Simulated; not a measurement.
## Sensitivity of the gradients in ZrO2 to the input

Cell: a measured structure from the Crystallography Open Database (COD).

Space group P2_1/c (No. 14); a = 5.0701, b = 5.2095, c = 5.1975 Å, β = 98.44°.

```csv
site,Wyckoff,site symmetry,x,y,z
Zr,4e,1,0.2752,0.0372,0.2091
O5,4e,1,0.0819,0.3562,0.3208
O9,4e,1,0.4441,0.7584,0.4893
```

One atom of each set is listed.

Reference run. The numbers come from a DFT calculation (PBE, plane waves and PAW, scalar-relativistic, 420 eV cutoff, Γ-centred 4×4×4 k-points, Fermi–Dirac smearing 0.02 eV).

Problem. The input is changed as follows: `hamiltonian.hubbard`: not typed → {sites: [{species: Zr, l: d, u_eff: 5.0}], double_counting: fll}; `scf.mixing.preconditioner`: not typed → none. What happens to V_zz (10²¹ V/m²) and η?

Solution. 

```csv
site,V_zz reference,η reference,V_zz changed,η changed
Zr,7.04,0.44,7.13,0.41
O5,1.56,0.69,-2.04,0.51
O9,-1.22,0.61,-1.18,0.57
```

The largest change of V_zz along a kept axis is on Zr, from 7.04 to 7.13. The whole tensor moves most on O5, by 0.89 along its most changed direction. In per cent, |V_zz| changes by +1 on Zr, -3 on O (all sites that start above 0.5, bar those whose gradient vanishes or changes sign or whose main axis turns by over 40°). On O5 the largest principal value lies along another axis in the second run, so the two V_zz can't be compared directly. Its pressure is 17 GPa, against 10 GPa in the reference run. SCF iterations: 7 and 9.

On the reference run: At this cell the PBE pressure is 10 GPa, so with PBE the cell would grow if it were relaxed. The entry's cell may itself be off. The largest force is 0.4 eV/Å, so the atoms aren't at the calculated equilibrium and relaxing them would move these values. Without spin–orbit coupling (the program notes it for Zr) the gradients can shift by some per cent, and by up to a factor of two, as the program warns.

Timing: of two timed runs behind this (inputs of 12 atoms), the shorter took 23 s of wall time and the longer 30 s, on one thread of Arm Neoverse V1. Launch command: `dft run input.yaml --threads 1 --pin off --max-ram 2560MiB --backend cpu --events-out ev --progress --plain --runs-dir out`. The hosts were shared, so the times are rough. The program was a development build.
